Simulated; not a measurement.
**MnPt3: the effect of fixed moment**

MnPt3:

```
Pt Mn
1.0
     3.90000    0.00000    0.00000
     0.00000    3.90000    0.00000
     0.00000    0.00000    3.90000
Pt Mn
3 1
Direct
  0.50000 0.50000 0.00000
  0.50000 0.00000 0.50000
  0.00000 0.50000 0.50000
  0.00000 0.00000 0.00000
```

Alike in all runs:

| Quantity | Value |
| --- | --- |
| Program | unnamed code |
| Task | single point |
| Functional | PBE |
| Potentials or basis | built-in PAW |
| Cutoff | 420 eV (not typed: the program's choice for these potentials) |
| k mesh | 6 × 6 × 6 |
| Occupations | fermi-dirac, width 0.05 eV |

**Question.** One run gave: energy over the lowest run 175.8 meV/atom; pressure 1.6 GPa. Which fixed moment did it use?
A. 2
B. 1
C. 5
D. 6
E. 0

**Answer.** A.

```tsv
fixed moment	spin	starting moments	energy over the lowest run (meV/atom)	pressure (GPa)
0	collinear spin, program default start	-	363.0	-5.5
1	collinear spin, ferromagnetic start	[0.0, 0.0, 0.0, 1.0] μB	278.5	-1.4
2	collinear spin, ferromagnetic start	[0.0, 0.0, 0.0, 2.0] μB	175.8	1.6
3	collinear spin, ferromagnetic start	[0.0, 0.0, 0.0, 3.0] μB	37.3	5.0
4	collinear spin, ferromagnetic start	[0.0, 0.0, 0.0, 4.0] μB	0.0	4.9
5	collinear spin, ferromagnetic start	[0.0, 0.0, 0.0, 5.0] μB	14.3	5.9
6	collinear spin, ferromagnetic start	[0.0, 0.0, 0.0, 6.0] μB	102.8	9.6
8	collinear spin, ferromagnetic start	[0.0, 0.0, 0.0, 8.0] μB	657.8	20.3
```

Caveats: the total moment is fixed, so each spin has its own Fermi level; the thresholds are loose for stress.

Timing: 8 timed runs behind this (PBE single point; inputs of 4 atoms) needed 2.6 to 5.8 s of wall time each (median 3.8 s), on 2 threads of Arm Neoverse V2. Launch command: `dft run input.yaml --threads 2 --pin off --max-ram 5632MiB --backend cpu --events-out ev --progress --plain --runs-dir out`. The hosts were shared, so the times are rough. The program was a development build.
